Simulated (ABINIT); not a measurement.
Crystal: LaAg.

```xyz
2
Lattice="3.7600 0.0000 0.0000 0.0000 3.7600 0.0000 0.0000 0.0000 3.7600" Properties=species:S:1:pos:R:3 pbc="T T T"
La    1.8800    1.8800    1.8800
Ag    0.0000    0.0000    0.0000
```

| Quantity | Value |
| --- | --- |
| Program | ABINIT 10.8.3 (patched build) |
| Task | relaxation of cell and atoms |
| Functional | LDA |
| Potentials or basis | JTH PAW LDA v2.0 |
| Cutoff | 544 eV |
| k mesh | 5 × 5 × 5 |
| Occupations | fermi-dirac, width 0.05 eV |
| Spin | no spin polarisation |

At the start: pressure -2.2 GPa; volume 26.58 Å³/atom.

How do energy, volume and symmetry change on relaxing?

Over 4 steps the energy falls by 7.1 meV/atom and the volume is 25.60 Å³/atom (-3.7 %); space group Pm-3m (No. 221, to 0.05 Å).

Step by step:
```
step  energy change (eV)  largest force (eV/Å)  pressure (GPa)  volume (Å³)
   1              0.0000                0.0000           -2.24        53.16
   2             -0.0047                0.0000           -1.86        52.79
   3             -0.0141                0.0000            0.09        51.13
   4             -0.0141                0.0000            0.00        51.21
```

Final structure:
```
CELL_PARAMETERS angstrom
3.71340 0.00000 0.00000
0.00000 3.71340 0.00000
0.00000 0.00000 3.71340
ATOMIC_POSITIONS crystal
La 0.50000 0.50000 0.50000
Ag 0.00000 0.00000 0.00000
```

Run time: the LDA cell relaxation behind this (2 atoms in its input) took 7.2 s of wall time on 4 MPI ranks of AMD EPYC 9R45 (Zen 5). Launch command: `mpirun --bind-to none -np 4 abinit run.abi > log 2>&1`. The host was shared, so the time is rough.
